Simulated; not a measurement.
Input and command of a calculation (plane waves; scalar-relativistic PAW potentials unless the input names others):

```yaml
crystal:
  lattice:
    - [2.8730739134, 0.0, 0.0]
    - [-1.4365369567, 2.488154996, 0.0]
    - [0.0, 0.0, 2.7626389466]
  atoms:
    - { symbol: Mo, position: [0.0, 0.0, 0.0] }
    - { symbol: "N", position: [0.6666666667, 0.3333333333, 0.5] }
basis:
  ecutwfc: 420
kpoints:
  mp_grid: { grid: [24, 24, 22] }
hamiltonian:
  xc: pbe
  hubbard: { sites: [{ species: Mo, l: d, u_eff: 1.0 }], double_counting: fll }
scf:
  occupations: { method: gaussian, width: 0.15 }
output:
  forces: true
  eigenvalues: true
  stress: true
```

```bash
dft run input.yaml --threads 1 --pin off --max-ram 2560MiB --backend cpu --events-out ev --progress --plain --runs-dir out
```

Abridged log:
```
Basis set: ecut = 420 eV, 405 PW (Γ), exchange–correlation on 40×40×40 points (8 copies of the dense FFT grid, shifted against one another)
Bands: 14, of which v1, the nominal top of the filled ones, is band 10 counted from 1 (9 counted from 0)
Symmetry: 12 space group operations
k-points: 732 of 12672 (time reversal used)
SCF iter   1: F=—  HF=-5340.392061 eV  |F-HF|=—  |Δ(HF+E_count)|=         —  Δρ=1.38e-1  dr2=4.65e0  ethr=3.10e-3  ⟨swp⟩=5.0  Hψ=47536  notcnv=0
SCF iter   2: F=—  HF=-5339.410655 eV  |F-HF|=—  |Δ(HF+E_count)|=   9.81e-1  Δρ=4.58e-2  dr2=2.15e-1  ethr=3.10e-3  ⟨swp⟩=3.1  Hψ=24518  notcnv=0  defer=228
SCF iter   3: F=—  HF=-5339.371566 eV  |F-HF|=—  |Δ(HF+E_count)|=   3.91e-2  Δρ=1.80e-2  dr2=2.36e-2  ethr=1.13e-3  ⟨swp⟩=2.3  Hψ=19996  notcnv=0  defer=202
SCF iter   4: F=—  HF=-5339.373167 eV  |F-HF|=—  |Δ(HF+E_count)|=   1.60e-3  Δρ=3.55e-3  dr2=9.80e-4  ethr=1.24e-4  ⟨swp⟩=1.0  Hψ=10046  notcnv=0  defer=202
SCF iter   5: F=—  HF=-5339.373400 eV  |F-HF|=—  |Δ(HF+E_count)|=   2.33e-4  Δρ=3.81e-4  dr2=1.29e-5  ethr=5.16e-6  ⟨swp⟩=2.2  Hψ=14070  notcnv=0  defer=202
SCF iter   6: F=—  HF=-5339.373405 eV  |F-HF|=—  |Δ(HF+E_count)|=   4.72e-6  Δρ=7.04e-5  dr2=1.13e-6  ethr=6.79e-8  ⟨swp⟩=2.1  Hψ=16253  notcnv=0  defer=202
SCF iter   7: F=-5339.373405 eV  HF=-5339.373405 eV  |F-HF|=6.35e-9  |Δ(HF+E_count)|=   1.43e-7  Δρ=1.03e-5  dr2=1.36e-8  ethr=5.26e-10  ⟨swp⟩=7.1  Hψ=48380  notcnv=0
SCF 1 converged in 7 iterations: F = -5339.373405 eV  dr2 = 1.36e-8
SCF converged after 7 iterations
Free energy (F): -5339.373405 eV
Harris-Foulkes:  -5339.373405 eV  (|F-HF|=6.35e-9)
Internal energy: -5339.362229 eV  (E = F + TS)
E sigma→0 (E₀):  -5339.367817 eV
Entropy (-TS):   -0.011175 eV (-5.588 meV/atom)
Fermi energy:    21.989274 eV
--- Forces (eV/Å), atoms counted from 1 ---
  atom   1  Mo     0.00000000     0.00000000     0.00000000
  atom   2  N      0.00000000     0.00000000     0.00000000
--- Stress (GPa, compression-positive) ---
        7.493867       0.000000       0.000000
        0.000000       7.493867       0.000000
        0.000000       0.000000      23.683713
  P = ⅓ Tr σ = 12.8905 GPa (128.905 kbar)
Occupation matrices written to <dir>
```

Apart from outputs and empty bands, the input differs from a reference run on usual settings in hamiltonian.hubbard: not typed → {"sites": [{"species": "Mo", "l": "d", "u_eff": 1.0}], "double_counting": "fll"}. The reference, at the same geometry (not necessarily relaxed), gave pressure 12.80 GPa, largest force 0.000 eV/Å, no gap on the mesh. This run converged in 7 SCF iterations (reference: 6) with an energy at zero smearing 612 meV/atom above the reference's (the Hamiltonian itself differs), pressure 12.89 GPa, largest force 0.000 eV/Å, no gap on the mesh.

Time: 33 s on 1 thread of Arm Neoverse V1 (shared host), peak memory 0.56 GiB.